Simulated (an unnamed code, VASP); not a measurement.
# VSb2: VASP beside the unnamed code, part 2 of 2

Wanted: the spread between two codes on one cell, functional and k mesh. The two relaxations start from unlike cells of this crystal (the structure described is the unnamed code's start), so only their ends are compared.

VASP 6.6.1 and the unnamed code.

So far: Set-up; the unnamed code: relaxation of cell and atoms, r2SCAN with rVV10.

## 3. VASP: relaxation of cell and atoms, r2SCAN with rVV10

Level of this step: r2SCAN with rVV10, spin-polarised from a ferromagnetic start; plane waves and PAW (V_sv, Sb) (VASP).

Its own start cell and the same functional, mesh and smearing now go to VASP, with its own data sets.

Lines of VASP's logs that name or quote its potential files are left out.

File INCAR:

```
SYSTEM = VSb2
PREC = Accurate
ENCUT = 550
EDIFF = 1E-07
NELM = 200
ISMEAR = 0
SIGMA = 0.1
LREAL = .FALSE.
ALGO = Normal
METAGGA = R2SCAN
LUSE_VDW = .TRUE.
IVDW_NL = 2
BPARAM = 11.95
CPARAM = 0.0093
LASPH = .TRUE.
NBANDS = 33
ISPIN = 2
MAGMOM = 0.49 0.49 -0.03 -0.03 -0.03 -0.03
LMAXMIX = 4
LORBIT = 11
LWAVE = .FALSE.
LCHARG = .FALSE.
ISIF = 3
IBRION = 2
NSW = 80
EDIFFG = -0.005
GGA_COMPAT = .FALSE.
NELMIN = 4
LMIXTAU = .TRUE.
KPAR = 2
```

File POSCAR:

```
VSb2
1.0
   -3.2773151360      3.2773151360      2.7885886027
    3.2773151360     -3.2773151360      2.7885886027
    3.2773151360      3.2773151360     -2.7885886027
V Sb
2 4
Direct
    0.2500000000      0.2500000000      0.0000000000
    0.7500000000      0.7500000000      0.0000000000
    0.6559293127      0.1559293127      0.8118586253
    0.1559293127      0.3440706873      0.5000000000
    0.3440706873      0.8440706873      0.1881413748
    0.8440706873      0.6559293127      0.5000000000
```

File KPOINTS:

```
Automatic mesh
0
Gamma
8 8 8
0 0 0
```

The projector-augmented-wave data sets are V_sv and Sb (PBE family, release 64).

Command:

```sh
mpirun -np 2 vasp_std
```

Numbers of over 12 decimals in the logs are rounded to 6 here.

The log of the run:

```text
[banner, memory and clock lines left out]
running    2 mpi-ranks, on    1 nodes
 distrk:  each k-point on    1 cores,    2 groups
 distr:  one band on    1 cores,    1 groups

 POSCAR found type information on POSCAR V Sb
 POSCAR found :  2 types and       6 ions
|                                                                             |
|               ----> ADVICE to this user running VASP <----                  |
|                                                                             |
|     You have switched on vdW-DFT.                                           |
|     This routine was written and supplied by Jiri Klimes. We recommend      |
|     that you carefully read and cite the following publications:            |
|       J. Klimes, D.R. Bowler, A. Michelides                                 |
|          J. Phys.: Cond Matt. 22 022201 (2010)                              |
|       J. Klimes, D.R. Bowler, A. Michelides                                 |
|          Phys. Rev. B. 83, 195131 (2011)                                    |
|     and references therein.                                                 |
|                                                                             |

|                                                                             |
|               ----> ADVICE to this user running VASP <----                  |
|                                                                             |
|     You enforced a specific xc type in the INCAR file but a different       |
|     [... a line on the potential file left out ...]
|     I HOPE YOU KNOW WHAT YOU ARE DOING!                                     |
|                                                                             |

 LDA part: xc-table for (None), standard interpolation
 POSCAR, INCAR and KPOINTS ok, starting setup
 FFT: planning ... GRIDC
 FFT: planning ... GRID_SOFT
 FFT: planning ... GRID
 WAVECAR not read
 entering main loop
       N       E                     dE             d eps       ncg     rms          rms(c)
Total rVV10 correction in eV:      1.0857824    63.1668619
Total rVV10 correction in eV:      1.0857824    63.1668619
DAV:   1     0.383785351694E+03    0.38379E+03   -0.24000E+04  8836   0.138E+03
DAV:   2    -0.110629361418E+03   -0.49441E+03   -0.47298E+03  8695   0.391E+02
DAV:   3    -0.140228867148E+03   -0.29600E+02   -0.28129E+02  9770   0.950E+01
DAV:   4    -0.141023686461E+03   -0.79482E+00   -0.78712E+00  9739   0.153E+01
DAV:   5    -0.141036331081E+03   -0.12645E-01   -0.12620E-01  9900   0.205E+00    0.268E+01
Total rVV10 correction in eV:      1.0340382    63.1668614
Total rVV10 correction in eV:      1.0340382    63.1668614
DAV:   6    -0.137425396239E+03    0.36109E+01   -0.50294E+01  9889   0.571E+01    0.220E+01
Total rVV10 correction in eV:      1.0531722    63.1668613
Total rVV10 correction in eV:      1.0531722    63.1668613
DAV:   7    -0.130792812943E+03    0.66326E+01   -0.26184E+01  9989   0.414E+01    0.901E+00
Total rVV10 correction in eV:      1.0395022    63.1668614
Total rVV10 correction in eV:      1.0395022    63.1668614
DAV:   8    -0.129413024696E+03    0.13798E+01   -0.28133E+00  8889   0.850E+00    0.261E+00
Total rVV10 correction in eV:      1.0369495    63.1668614
Total rVV10 correction in eV:      1.0369495    63.1668614
DAV:   9    -0.130258105547E+03   -0.84508E+00   -0.14046E+00  8835   0.624E+00    0.134E+00
Total rVV10 correction in eV:      1.0338985    63.1668614
Total rVV10 correction in eV:      1.0338985    63.1668614
DAV:  10    -0.130411790222E+03   -0.15368E+00   -0.19290E-01  8190   0.292E+00    0.713E-01
Total rVV10 correction in eV:      1.0311637    63.1668614
Total rVV10 correction in eV:      1.0311637    63.1668614
DAV:  11    -0.130406768622E+03    0.50216E-02   -0.37815E-02  9210   0.125E+00    0.516E-01
Total rVV10 correction in eV:      1.0318049    63.1668614
Total rVV10 correction in eV:      1.0318049    63.1668614
DAV:  12    -0.130419607774E+03   -0.12839E-01   -0.20131E-02  8923   0.927E-01    0.243E-01
Total rVV10 correction in eV:      1.0320110    63.1668614
Total rVV10 correction in eV:      1.0320110    63.1668614
DAV:  13    -0.130420136039E+03   -0.52826E-03   -0.13803E-03  9369   0.232E-01    0.179E-01
Total rVV10 correction in eV:      1.0321504    63.1668614
Total rVV10 correction in eV:      1.0321504    63.1668614
DAV:  14    -0.130420483479E+03   -0.34744E-03   -0.68044E-04  9937   0.132E-01    0.990E-02
Total rVV10 correction in eV:      1.0323269    63.1668614
Total rVV10 correction in eV:      1.0323269    63.1668614
DAV:  15    -0.130420887646E+03   -0.40417E-03   -0.95744E-04  9531   0.159E-01    0.543E-02
Total rVV10 correction in eV:      1.0324160    63.1668614
Total rVV10 correction in eV:      1.0324160    63.1668614
DAV:  16    -0.130421009824E+03   -0.12218E-03   -0.27078E-04 10102   0.778E-02    0.514E-02
Total rVV10 correction in eV:      1.0324618    63.1668614
Total rVV10 correction in eV:      1.0324618    63.1668614
DAV:  17    -0.130421086186E+03   -0.76362E-04   -0.39895E-04  9917   0.988E-02    0.291E-02
Total rVV10 correction in eV:      1.0324622    63.1668614
Total rVV10 correction in eV:      1.0324622    63.1668614
DAV:  18    -0.130421054639E+03    0.31547E-04   -0.71868E-05  9131   0.484E-02    0.225E-02
Total rVV10 correction in eV:      1.0324369    63.1668614
Total rVV10 correction in eV:      1.0324369    63.1668614
DAV:  19    -0.130421093114E+03   -0.38476E-04   -0.21674E-05  8333   0.332E-02    0.140E-02
Total rVV10 correction in eV:      1.0324199    63.1668614
Total rVV10 correction in eV:      1.0324199    63.1668614
DAV:  20    -0.130421095696E+03   -0.25824E-05   -0.55095E-06  9413   0.172E-02    0.426E-03
Total rVV10 correction in eV:      1.0324154    63.1668614
Total rVV10 correction in eV:      1.0324154    63.1668614
DAV:  21    -0.130421096222E+03   -0.52513E-06   -0.15067E-06  9406   0.693E-03    0.271E-03
Total rVV10 correction in eV:      1.0324156    63.1668614
Total rVV10 correction in eV:      1.0324156    63.1668614
DAV:  22    -0.130421096347E+03   -0.12570E-06   -0.86489E-08  4697   0.209E-03    0.166E-03
Total rVV10 correction in eV:      1.0324178    63.1668614
Total rVV10 correction in eV:      1.0324178    63.1668614
DAV:  23    -0.130421096627E+03   -0.27926E-06   -0.38513E-08  4195   0.149E-03    0.659E-04
Total rVV10 correction in eV:      1.0324191    63.1668614
Total rVV10 correction in eV:      1.0324191    63.1668614
DAV:  24    -0.130421096681E+03   -0.54531E-07   -0.20051E-08  4095   0.112E-03
Total rVV10 correction in eV:      1.0324192    63.1668614
Total rVV10 correction in eV:      1.0324192    63.1668614
Total rVV10 correction in eV:      1.0324192    63.1668614
Total rVV10 correction in eV:      1.0324192    63.1668614
   1 F= -.13042110E+03 E0= -.13041209E+03  d E =-.130421E+03  mag=     0.9168
 curvature:   0.00 expect dE= 0.000E+00 dE for cont linesearch  0.000E+00
 trial: gam= 0.00000 g(F)=  0.362E-06 g(S)=  0.183E-04 ort = 0.000E+00 (trialstep = 0.100E+01)
 search vector abs. value=  0.186E-04
 bond charge predicted
       N       E                     dE             d eps       ncg     rms          rms(c)
Total rVV10 correction in eV:      1.0324757    63.1668614
Total rVV10 correction in eV:      1.0324757    63.1668614
DAV:   1    -0.130421432504E+03   -0.33588E-03   -0.48290E-03  8584   0.641E-01    0.192E-01
Total rVV10 correction in eV:      1.0329461    63.1668614
Total rVV10 correction in eV:      1.0329461    63.1668614
DAV:   2    -0.130421917444E+03   -0.48494E-03   -0.50077E-03  9855   0.576E-01    0.238E-01
Total rVV10 correction in eV:      1.0327573    63.1668614
Total rVV10 correction in eV:      1.0327573    63.1668614
DAV:   3    -0.130421101569E+03    0.81588E-03   -0.18874E-03  9833   0.344E-01    0.238E-02
Total rVV10 correction in eV:      1.0328444    63.1668614
Total rVV10 correction in eV:      1.0328444    63.1668614
DAV:   4    -0.130421097388E+03    0.41815E-05   -0.81324E-05  8511   0.437E-02    0.958E-03
Total rVV10 correction in eV:      1.0328640    63.1668614
Total rVV10 correction in eV:      1.0328640    63.1668614
DAV:   5    -0.130421096704E+03    0.68347E-06   -0.86418E-06  8728   0.229E-02    0.614E-03
Total rVV10 correction in eV:      1.0328685    63.1668614
Total rVV10 correction in eV:      1.0328685    63.1668614
DAV:   6    -0.130421094819E+03    0.18854E-05   -0.38378E-06  8618   0.134E-02    0.237E-03
Total rVV10 correction in eV:      1.0328686    63.1668614
Total rVV10 correction in eV:      1.0328686    63.1668614
DAV:   7    -0.130421095301E+03   -0.48152E-06   -0.59072E-07  8088   0.527E-03    0.576E-04
Total rVV10 correction in eV:      1.0328688    63.1668614
Total rVV10 correction in eV:      1.0328688    63.1668614
DAV:   8    -0.130421095291E+03    0.94251E-08   -0.51750E-08  4346   0.183E-03
Total rVV10 correction in eV:      1.0328695    63.1668614
Total rVV10 correction in eV:      1.0328695    63.1668614
Total rVV10 correction in eV:      1.0328691    63.1668614
Total rVV10 correction in eV:      1.0328691    63.1668614
   2 F= -.13042110E+03 E0= -.13041207E+03  d E =0.139001E-05  mag=     0.9211
 trial-energy change:    0.000001  1 .order   -0.000002   -0.000019    0.000016
 step:   0.4204(harm=  0.5439)  dis= 0.00002  next Energy=  -130.421100 (dE=-0.370E-05)
 reached required accuracy - stopping structural energy minimisation
```

OUTCAR, selected parts (step 3):

```text
ion  position               nearest neighbor table
   1  0.250  0.250  0.000-   2 2.79   2 2.79   4 2.84   4 2.84   6 2.84   6 2.84   3 2.84   5 2.84
                             3 2.84   5 2.84
   2  0.750  0.750  0.000-   1 2.79   1 2.79   6 2.84   6 2.84   4 2.84   4 2.84   3 2.84   5 2.84
                             3 2.84   5 2.84
   3  0.656  0.156  0.812-   1 2.84   2 2.84   1 2.84   2 2.84   5 2.89   5 3.29   5 3.29   6 3.46
                             4 3.46   4 3.46   6 3.46   6 3.50   4 3.50   4 3.50   6 3.50
   4  0.156  0.344  0.500-   2 2.84   1 2.84   1 2.84   2 2.84   6 2.89   6 3.29   6 3.29   5 3.46
                             3 3.46   3 3.46   5 3.46   5 3.50   3 3.50   3 3.50   5 3.50
   5  0.344  0.844  0.188-   1 2.84   2 2.84   1 2.84   2 2.84   3 2.89   3 3.29   3 3.29   6 3.46
                             4 3.46   6 3.46   4 3.46   6 3.50   4 3.50   6 3.50   4 3.50
   6  0.844  0.656  0.500-   1 2.84   2 2.84   2 2.84   1 2.84   4 2.89   4 3.29   4 3.29   5 3.46
                             3 3.46   3 3.46   5 3.46   5 3.50   3 3.50   3 3.50   5 3.50

  LATTYP: Found a body centered tetragonal cell.
 ALAT       =     6.5546302720
 C/A-ratio  =     0.8508759417

 Subroutine GETGRP returns: Found 16 space group operations
 (whereof  8 operations were pure point group operations)

The static configuration has the point symmetry C_4h.
 The point group associated with its full space group is D_4h.

 Found     59 irreducible k-points:

   k-points           NKPTS =     59   k-points in BZ     NKDIM =     59   number of bands    NBANDS=     33

   dimension x,y,z NGX =    42 NGY =   42 NGZ =   42
   dimension x,y,z NGXF=    84 NGYF=   84 NGZF=   84

   ENCUT  =  550.0 eV  40.42 Ry    6.36 a.u.  10.34 10.34 10.34*2*pi/ulx,y,z

   NELECT =      46.0000    total number of electrons

 k-points in reciprocal lattice and weights: Automatic mesh
   0.00000000  0.00000000  0.00000000       0.002
   0.12500000  0.00000000 -0.00000000       0.016
   0.25000000  0.00000000 -0.00000000       0.016
   0.37500000  0.00000000 -0.00000000       0.016
   0.50000000  0.00000000 -0.00000000       0.008
   0.12500000  0.12500000 -0.00000000       0.016
   0.25000000  0.12500000 -0.00000000       0.031
   0.37500000  0.12500000 -0.00000000       0.031
   0.50000000  0.12500000 -0.00000000       0.031
[...]
-0.37500000 -0.37500000  0.37500000       0.004
   0.50000000  0.50000000  0.50000000       0.002

 average (electrostatic) potential at core
       1 -75.0475       2 -75.0475       3 -87.5443       4 -87.5443       5 -87.5443
       6 -87.5443

 E-fermi :  10.6058

 spin component 1
 k-point     1 :       0.0000    0.0000    0.0000
  band No.  band energies     occupation
    ...
     20       7.4162      1.00000
     21       8.2357      1.00000
     22       8.6002      1.00000
     23       9.9366      1.00000
     24      10.1528      1.00000
     25      11.3947      0.00000
     26      11.3947      0.00000
     27      11.5239      0.00000
     28      11.5239      0.00000
     29      11.6749      0.00000
    ...

 k-point     2 :       0.1250    0.0000   -0.0000
  band No.  band energies     occupation
    ...
     20       7.6855      1.00000
     21       8.2094      1.00000
     22       8.6324      1.00000
     23      10.1628      1.00000
     24      10.1796      1.00000
     25      11.2368      0.00000
     26      11.2643      0.00000
     27      11.6131      0.00000
     28      11.6619      0.00000
     29      11.7982      0.00000
    ...

 k-point     3 :       0.2500    0.0000   -0.0000
  band No.  band energies     occupation
    ...
     20       8.1297      1.00000
     21       8.7916      1.00000
     22       8.9156      1.00000
     23      10.1923      1.00000
     24      10.4331      0.99271
     25      11.0212      0.00000
     26      11.0995      0.00000
     27      11.5824      0.00000
     28      11.8567      0.00000
     29      12.0090      0.00000
    ...

 k-point     4 :       0.3750    0.0000   -0.0000
  band No.  band energies     occupation
    ...
     20       8.5598      1.00000
     21       9.0506      1.00000
     22       9.6316      1.00000
     23      10.2571      1.00000
     24      10.5256      0.87177
     25      10.7402      0.02867
     26      10.9853      0.00000
     27      11.5568      0.00000
     28      12.0194      0.00000
     29      12.1716      0.00000
    ...

 k-point     5 :       0.5000    0.0000   -0.0000
  band No.  band energies     occupation
    ...
     20       8.6394      1.00000
     21       9.5147      1.00000
     22       9.5147      1.00000
     23      10.4502      0.98612
     24      10.4502      0.98612
     25      10.6938      0.10681
     26      10.6938      0.10681
     27      11.6995      0.00000
     28      11.6995      0.00000
     29      12.4685      0.00000
    ...

 k-point     6 :       0.1250    0.1250   -0.0000
  band No.  band energies     occupation
    ...
     20       8.2959      1.00000
     21       8.6736      1.00000
     22       8.8149      1.00000
     23      10.0435      1.00000
     24      10.3866      0.99903
     25      10.9754      0.00000
     26      11.0972      0.00000
     27      11.5897      0.00000
     28      11.9253      0.00000
     29      12.1095      0.00000
    ...

  Total       -0.0280564     -0.0280564     -0.0176253      0.0000000     -0.0000000      0.0000000
  in kB       -0.3749514     -0.3749514     -0.2355485      0.0000000     -0.0000000      0.0000000
  external PRESSURE =      -0.3284838 kB  Pullay stress =       0.0000000 kB

  energy-cutoff  :      550.00
  volume of cell :      119.89
      direct lattice vectors                 reciprocal lattice vectors
    -3.277978573  3.277978573  2.789298801     0.000000000  0.152533029  0.179256521
     3.277978573 -3.277978573  2.789298801     0.152533029  0.000000000  0.179256521
     3.277978573  3.277978573 -2.789298801     0.152533029  0.152533029  0.000000000

 POSITION                                       TOTAL-FORCE (eV/Angst)
 -----------------------------------------------------------------------------------
      3.27798      3.27798     -1.39465         0.000000     -0.000000     -0.000000
      0.00000      0.00000      4.18395         0.000000     -0.000000     -0.000000
      1.02222      4.30020      0.00000        -0.000620     -0.000620     -0.000000
      2.25576      1.02222      0.00000         0.000620     -0.000620     -0.000000
      2.25576     -1.02222      2.78930         0.000620      0.000620      0.000000
      1.02222      2.25576      2.78930        -0.000620      0.000620     -0.000000
 -----------------------------------------------------------------------------------
    total drift:                               -0.000000     -0.000000      0.000000

  FREE ENERGIE OF THE ION-ELECTRON SYSTEM (eV)
  ---------------------------------------------------
  free  energy   TOTEN  =      -130.4210952911 eV

  energy  without entropy=     -130.4030469813  energy(sigma->0) =     -130.41207114

 reached required accuracy - stopping structural energy minimisation

 total charge
# of ion       s       p       d       tot
------------------------------------------
    1        2.209   6.160   3.107  11.475
    2        2.209   6.160   3.107  11.475
    3        1.132   1.250   0.063   2.445
    4        1.132   1.250   0.063   2.445
    5        1.132   1.250   0.063   2.445
    6        1.132   1.250   0.063   2.445
--------------------------------------------------
tot          8.946  17.319   6.465  32.730

 magnetization (x)
# of ion       s       p       d       tot
------------------------------------------
    1        0.011   0.006   0.489   0.505
    2        0.011   0.006   0.489   0.505
    3       -0.005  -0.031   0.002  -0.034
    4       -0.005  -0.031   0.002  -0.034
    5       -0.005  -0.031   0.002  -0.034
    6       -0.005  -0.031   0.002  -0.034
--------------------------------------------------
tot          0.001  -0.112   0.986   0.875

[... 6 further parts left out ...]
```

CONTCAR:

```
VSb2
   1.00000000000000
    -3.2779785731775211    3.2779785731775211    2.7892988006613977
     3.2779785731775211   -3.2779785731775211    2.7892988006613977
     3.2779785731775211    3.2779785731775211   -2.7892988006613977
  V               Sb
     2     4
Direct
     0.2500000000000000    0.2500000000000000    1.0000000000000000
     0.7500000000000000    0.7500000000000000    0.0000000000000000
     0.6559221849069383    0.1559221849069383    0.8118443697138676
     0.1559221849069383    0.3440778150930617    0.5000000000000000
     0.3440778150930617    0.8440778150930617    0.1881556303861270
     0.8440778150930617    0.6559221849069383    0.5000000000000000
```

The magnetic state follows from one typed start and may not be the lowest. The run keeps the 16 symmetry operations of its start, so it cannot find a distortion of lower symmetry.

## 4. Side by side

Known differences besides the potentials themselves: VASP starts from the moments at which the unnamed code ended; VASP keeps PBE cores, the unnamed code makes them for the functional; the data sets hold 86 valence electrons in the unnamed code (on its default PAW (the set named soft_2) files) and 46 in VASP; the cutoff is 500 eV in the unnamed code and 550 eV in VASP; the unnamed code adds a Pulay correction to the stress that steers its cell, VASP none; site moments are counted in spheres of each program's own size. Total energies have different zeros and are not compared.

Compared:

| quantity | unnamed code | VASP | difference |
| --- | --- | --- | --- |
| volume (Å³) | 119.31 | 119.89 | -0.48 % |
| edge a after relaxation, in the typed setting (Å) | 5.401 | 5.410 | -0.16 % |
| total moment (μB) | 0.91 | 0.92 | -0.02 |
| moment on V1 (μB) | 0.49 | 0.51 | -0.01 |
| moment on V2 (μB) | 0.49 | 0.51 | -0.01 |

## 5. Results

| Item | Value |
| --- | --- |
| difference in volume (relaxation of cell and atoms, r2SCAN with rVV10) | -0.48 % |

What this shows: The difference in volume is -0.48 % (relaxation of cell and atoms, r2SCAN with rVV10), within the 1.2 % picked in this series as the mark of a large difference, as far as the stopping tolerances let one tell. The data sets hold unlike numbers of valence electrons (86 in the unnamed code and 46 in VASP), so part of the differences may come from the potentials. Such differences can come from data sets, numerical settings and the points named under the comparisons, not from the functional's error against experiment.

[Lines on the potential files, build, host, timing and source positions are cut from VASP's logs without a mark.]

[Logs are printed without paths, hosts, clocks, repeated set-up lines and the standing remarks that a program may print on its own settings, such as how far it seeks lower states.]

[Hosts, paths, dates, database ids (printed as entryN), source tags and the programs' standing remarks are cut or masked in the printed files.]

[VASP runs that did not converge can be left out without a line of their own.]
